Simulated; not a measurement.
**Epitaxial strain in Ni$_{3}$Ge: moduli and critical thickness**

Computed with DFT r2SCAN, scalar-relativistic, plane waves, PAW. (500 eV cutoff, 14×14×14 k-mesh, Gaussian smearing of 0.10 eV, no spin polarisation)

Reference structure (relaxed):

```
CELL_PARAMETERS angstrom
3.53262 0.00000 0.00000
0.00000 3.53262 0.00000
0.00000 0.00000 3.53262
ATOMIC_POSITIONS crystal
Ni 0.50000 0.00000 0.50000
Ni 0.00000 0.50000 0.50000
Ni 0.50000 0.50000 0.00000
Ge 0.00000 0.00000 0.00000
```

The a-b plane is strained alike in both directions, as on a substrate, while c and the atoms relax within the symmetry that the strain leaves. Stress is positive in compression; energies are free energies at the smearing used, per atom. In a metal the modulus and the response of c depend on the k mesh and the smearing, and in simple metals such as Al they can be off by tens of per cent.

| strain (%) | c (Å) | σ in plane (GPa) | ΔE (meV/atom) |
| --- | --- | --- | --- |
| -4.5 | 3.6953 | 18.41 | 51.48 |
| -3.0 | 3.6426 | 11.06 | 21.30 |
| -1.5 | 3.5884 | 4.98 | 4.96 |
| +0.0 | 3.5326 | 0.00 | 0.00 |
| +1.5 | 3.4756 | -4.10 | 4.36 |
| +3.0 | 3.4173 | -7.44 | 16.36 |
| +4.5 | 3.3555 | -9.91 | 34.32 |

Get the biaxial modulus twice, from the stresses and from the energies of the innermost pair.

From stress: M = −Δσ/Δε = (4.98 − (-4.10)) / 0.030 = 303 GPa. Two in-plane directions each store σε/2, so the energy density is Mε²: M = (mean ΔE)/(V ε²) = 4.66 meV / (11.021 Å³ × 0.015²) × 0.16022 GPa Å³/meV = 301 GPa. The two agree.

How well does Mε², with M from the stresses, predict the outermost points?

42.2 meV predicted against 51.5 computed at -4.5 %; 42.2 meV predicted against 34.3 computed at +4.5 %. Compression costs more than stretching, the usual sign of bonds that stiffen as they shorten.

How does c respond, and up to what thickness can a film with 1 % or 2 % misfit stay coherent on a thick substrate?

c answers with ε_c = −1.06 ε. In an isotropic solid that ratio is 2ν/(1 − ν), so ν = r/(2 + r) = 0.35. A film of thickness h stores Mε²h per area, 30.3 mJ/m² per nm at 1 %. The Matthews–Blakeslee balance for pure edge misfit dislocations, h = b/(8πf(1 + ν)) × (ln(h/b) + 1), with b taken as the in-plane vector a = 3.53 Å, solved by iteration, gives 3.4 nm at f = 1 % and 1.1 nm at 2 %. This is an isotropic estimate in which the moduli cancel; the real Burgers vector, glide system, anisotropy and slow kinetics can shift it by a factor of a few, mostly upward.

Wall times with 4 atoms in the input, where recorded: r2SCAN single point, 13 s; r2SCAN cell relaxation (6 runs), 2.5 to 4 min each. They ran on one thread of Intel Xeon 6975P-C (Granite Rapids). Launch command: `dft run input.yaml --threads 1 --pin off --max-ram 2560MiB --backend cpu --events-out ev --progress --plain --runs-dir out`. Each time covers all that its run computed. The hosts were shared, and the program was a development build.
